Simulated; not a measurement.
# Na2S with Sr replacing Na: a ladder of calculations

Cell of run 1: a supercell of Na2S (space group Pnma) built from a Materials Project structure (computed, not necessarily an observed phase), with all atoms left at the host's positions.

Space group Cm (No. 8); a = 14.1279, b = 8.5854, c = 10.9075 Å, β = 130.36°.

```
site  Wyckoff  site symmetry       x       y       z
 Na1       4b              1  0.5160  0.2500  0.9271
  Sr       2a              m  0.3015  0.5000  0.8320
 Na4       2a              m  0.3015  0.0000  0.8320
 Na5       2a              m  0.9695  0.0000  0.6680
 Na6       2a              m  0.9695  0.5000  0.6680
 Na7       2a              m  0.6610  0.0000  0.4271
 Na8       2a              m  0.1610  0.0000  0.4271
 Na9       4b              1  0.4485  0.2500  0.1680
Na11       2a              m  0.7340  0.0000  0.0729
Na12       2a              m  0.2340  0.0000  0.0729
Na13       4b              1  0.5890  0.2500  0.5729
Na15       4b              1  0.7805  0.7500  0.3320
 S17       4b              1  0.1923  0.7500  0.8877
 S19       4b              1  0.3046  0.2500  0.6123
 S21       2a              m  0.9454  0.0000  0.3877
 S22       2a              m  0.4454  0.0000  0.3877
 S23       2a              m  0.5577  0.0000  0.1123
 S24       2a              m  0.5577  0.5000  0.1123
```

One atom of each set is listed; the run and its k-mesh use a cell of 24 atoms with edges of 9.35, 10.91, 8.27 Å.

Relaxed positions (PBE, cell held):

Na1 (0.5240, 0.2431, 0.9327)
Sr (0.2969, 0.5000, 0.8157)
Na4 (0.3042, 0.0000, 0.8327)
Na5 (0.9727, 0.0000, 0.6676)
Na6 (0.9661, 0.5000, 0.6665)
Na7 (0.6588, 0.0000, 0.4199)
Na8 (0.1617, 0.0000, 0.4274)
Na9 (0.4496, 0.2463, 0.1745)
Na11 (0.7332, 0.0000, 0.0763)
Na12 (0.2373, 0.0000, 0.0751)
Na13 (0.5806, 0.2587, 0.5652)
Na15 (0.7797, 0.7518, 0.3334)
S17 (0.1936, 0.7485, 0.8861)
S19 (0.3051, 0.2541, 0.6183)
S21 (0.9422, 0.0000, 0.3823)
S22 (0.4481, 0.0000, 0.3939)
S23 (0.5572, 0.0000, 0.1133)
S24 (0.5561, 0.5000, 0.1089)

All runs are DFT with the program (plane waves and PAW, scalar-relativistic unless spin–orbit coupling is named, Γ-centred meshes, Fermi–Dirac smearing where given) in this cell, at cell charge +1.

Run 1: PBE, atoms at the host's positions; 420 eV, 3×3×3 k-points, smearing 0.01 eV.
Run 2: PBE, atoms relaxed; 420 eV, 3×3×3 k-points, smearing 0.01 eV.
Run 3: r2SCAN, at the relaxed atoms; 500 eV, 3×3×3 k-points, smearing 0.01 eV.

Question: What does each run give, and what moves the gradients most?

Answer: 

```json
{"run": "1", "Sr V_zz (η)": "3.69 (0.16)", "S19 V_zz (η)": "1.14 (0.32)", "S22 V_zz (η)": "1.80 (0.20)"}
{"run": "2", "Sr V_zz (η)": "5.00 (0.17)", "S19 V_zz (η)": "-0.49 (0.94)", "S22 V_zz (η)": "1.15 (0.25)"}
{"run": "3", "Sr V_zz (η)": "5.22 (0.17)", "S19 V_zz (η)": "-0.49 (0.96)", "S22 V_zz (η)": "1.12 (0.32)"}
```

V_zz in 10²¹ V/m²; 3 of the 18 sets of like atoms are followed. Against run 1, the gradient tensors on these sites move by at most 2.64 in run 2 (Sr), 2.80 in run 3 (Sr). Taken one at a time, the positions of the atoms (as given or relaxed) move the tensors on these sites by up to 2.64 (largest principal value of the change, on Sr), the functional (r2SCAN with its higher cutoff) by 0.22 (Sr). On some sites the largest principal value moves to another axis from run to run, and the sign of V_zz can flip with it.

The defect repeats with the cell of 24 atoms, so it feels its images: sites between two images don't show the values beside a lone defect, and zeros or small values of η there can come from the images' arrangement. S carries a gradient in the pure host already, so the values there aren't the defect's effect alone. A uniform background compensates the cell's charge. Without spin–orbit coupling (the program notes it for Sr) the gradients can shift by some per cent, and by up to a factor of two, as the program warns. The relaxation keeps the site symmetry m of the start, so the impurity can move only within its mirror plane; a start off the site could end lower. In run 1 the atoms aren't at the calculated equilibrium (largest force 0.52 eV/Å).

Time and hardware: 3 timed runs behind this (inputs of 24 atoms) took 94 s to 3.4 min of wall time each, on one thread of Arm Neoverse V2. Launch command: `dft run input.yaml --threads 1 --pin off --max-ram 3072MiB --backend cpu --events-out ev --progress --plain --runs-dir out`. The machines were shared, and the program was a development build.
